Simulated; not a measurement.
## Clamped-ion strain scan in Li3ClO

Theory: DFT PBE, scalar-relativistic, plane waves, PAW. Cutoff 420 eV, Γ-centred 6×6×6 k-points, Gaussian smearing of 0.05 eV. No spin polarisation. Energies are free energies at this smearing, counted from the undisturbed cell; pressure is positive in compression.

Zero of the scan (as given, not relaxed at this level; it stands at -0.9 GPa, and it needn't be the usual structure):

```xyz
5
Lattice="3.9083 0.0000 0.0000 0.0000 3.9083 0.0000 0.0000 0.0000 3.9083" Properties=species:S:1:pos:R:3 pbc="T T T"
Li    0.0000    1.9542    1.9542
Li    1.9542    0.0000    1.9542
Li    1.9542    1.9542    0.0000
Cl    0.0000    0.0000    0.0000
O     1.9542    1.9542    1.9542
```

The cell is strained by ε times the Voigt pattern (1, 0, 0, 0, 0, 0) (xx, yy, zz, yz, xz, xy; engineering shear) with fractional coordinates fixed.

| ε | ΔE (meV/atom) | stress summed along the pattern (GPa, tension positive) | pressure (GPa) | gap on the mesh (eV) |
| --- | --- | --- | --- | --- |
| -0.0200 | 0.1 | -1.05 | 0.2 | 4.81 |
| -0.0150 | -0.2 | -0.53 | -0.1 | 4.82 |
| -0.0100 | -0.3 | -0.04 | -0.4 | 4.79 |
| -0.0050 | -0.3 | 0.43 | -0.6 | 4.76 |
| 0.0000 | 0.0 | 0.87 | -0.9 | 4.73 |
| 0.0050 | 0.4 | 1.29 | -1.1 | 4.70 |
| 0.0100 | 1.0 | 1.70 | -1.3 | 4.67 |
| 0.0150 | 1.7 | 2.08 | -1.6 | 4.64 |
| 0.0175 | 2.1 | 2.26 | -1.7 | 4.62 |
| 0.0200 | 2.5 | 2.44 | -1.8 | 4.60 |

Run times: 10 of the runs behind this (PBE single point; inputs of 5 atoms) needed 1.6 to 2.8 s of wall time each (median 2.8 s), on one thread (processor not recorded). Launch command: `dft run input.yaml --threads 1 --pin off --max-ram 1228MiB --backend cpu --events-out ev --progress --plain --runs-dir out`. The program was a development build.
